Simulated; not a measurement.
The system is HgS.

```xyz
2
Lattice="0.0000 2.7908 2.7908 2.7908 0.0000 2.7908 2.7908 2.7908 0.0000" Properties=species:S:1:pos:R:3 pbc="T T T"
Hg    0.0000    0.0000    0.0000
S     2.7908    2.7908    2.7908
```

Measurements of this composition are mostly on another form, of space group No. 152.

* Program: an electronic-structure code
* Task: relaxation of cell and atoms
* Functional: revPBE
* Dispersion: D3(BJ)
* Potentials or basis: all-electron LAPW, scalar-relativistic
* Basis error allowed: 0.001 eV/atom
* k mesh: 8 × 8 × 8
* Occupations: fermi-dirac, width 0.05 eV
* Spin: no spin polarisation

At the start: volume 21.74 Å³/atom.

Q: How do energy, volume and symmetry change on relaxing?

A: Over 5 steps the energy falls by 20.0 meV/atom and the volume is 20.36 Å³/atom (-6.3 %); space group Fm-3m (No. 225, to 0.05 Å).

The path:
```csv
step,energy change (eV),largest force (eV/Å),volume (Å³)
1,0.0000,0.0000,43.47
2,-0.0214,0.0000,39.01
3,-0.0396,0.0000,40.94
4,-0.0400,0.0000,40.72
5,-0.0400,0.0000,40.72
```

Final structure:
```xyz
2
Lattice="0.0000 2.7307 2.7307 2.7307 0.0000 2.7307 2.7307 2.7307 0.0000" Properties=species:S:1:pos:R:3 pbc="T T T"
Hg    0.0000    0.0000    0.0000
S     2.7307    2.7307    2.7307
```

Timing: the revPBE+D3(BJ) cell relaxation behind this (2 atoms in its input) took 16 s of wall time on one thread of Arm Neoverse V2, with a peak memory of 0.3 GiB. The command was `dft run input.yaml --threads 1 --pin off --max-ram 3072MiB --backend cpu --events-out ev --progress --plain --runs-dir out`. The host was shared, and the program was a development build.
